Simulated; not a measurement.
# LaN under changes of volume

One of the cells (18.666 Å³/atom); the others are scaled copies at fixed shape and fractional positions:

```xyz
4
Lattice="4.4585 0.0000 0.0000 0.0000 4.4585 0.0000 0.0000 0.0000 3.7561" Properties=species:S:1:pos:R:3 pbc="T T T"
La    0.0000    2.2292    2.7739
La    2.2292    0.0000    0.9822
N     0.0000    0.0000    0.0000
N     2.2292    2.2292    0.0000
```

The cell comes from a database or a generator and needn't be the stable form of this composition.

| Property | Result |
| --- | --- |
| Program | unnamed code |
| Functional | PBEsol |
| Potentials or basis | all-electron LAPW, scalar-relativistic |
| Cutoff | 232 eV (chosen from the basis error) |
| Basis error allowed | 0.002 eV/atom |
| k mesh | 6 × 6 × 7 |
| Occupations | fermi-dirac, width 0.05 eV |
| Spin | no spin polarisation |

```csv
volume (Å³/atom),energy over the lowest point (meV/atom),pressure (GPa),gap on the mesh (eV),largest force (eV/Å)
17.546,?,?,?,?
17.919,0.00,0.4,1.62,0.351
18.293,1.93,-2.0,1.62,0.095
18.666,9.09,-4.1,1.63,0.143
19.039,20.96,-6.0,1.60,0.363
19.413,37.07,-7.8,1.52,0.567
19.786,56.96,-9.3,1.44,0.757
```

Task: What does the run at 17.546 Å³/atom give?

Result: Energy over the lowest point 3.88 meV/atom; pressure 3.0 GPa; gap on the mesh 1.61 eV; largest force 0.627 eV/Å.

Worked out: A Birch-Murnaghan fit of order 3 (a polynomial in V^(-2/3)) to the other rows has its minimum at 17.98 Å³/atom with B0 = V·E''(V) = 118 GPa and B' = 4.2 at fixed shape and positions, which overstates the stiffness. It gives 3.90 meV/atom at 17.546 Å³/atom, against the run's 3.88, and -dE/dV = 3.0 GPa, against 3.0. A parabola through the other rows of the gap, of slope 3.23 eV per unit of ln V there, extrapolates to 1.56 eV, against the run's 1.61.

Energies are extrapolated to zero smearing.

Caveats: spin-orbit coupling is left out, which moves the levels of the heavy elements; an odd mesh through Γ misses points on the zone boundary, where band edges often lie.

Cost: 7 timed runs behind this (PBEsol single point; inputs of 4 atoms) took 8.5 to 14 s of wall time each (median 11 s), on 4 threads of AMD EPYC 7R43 (Zen 3). Launch command: `dft run input.yaml --threads 4 --pin off --max-ram 12288MiB --backend cpu --events-out ev --progress --plain --runs-dir out`. The hosts were shared, so the times are rough. The program was a development build.
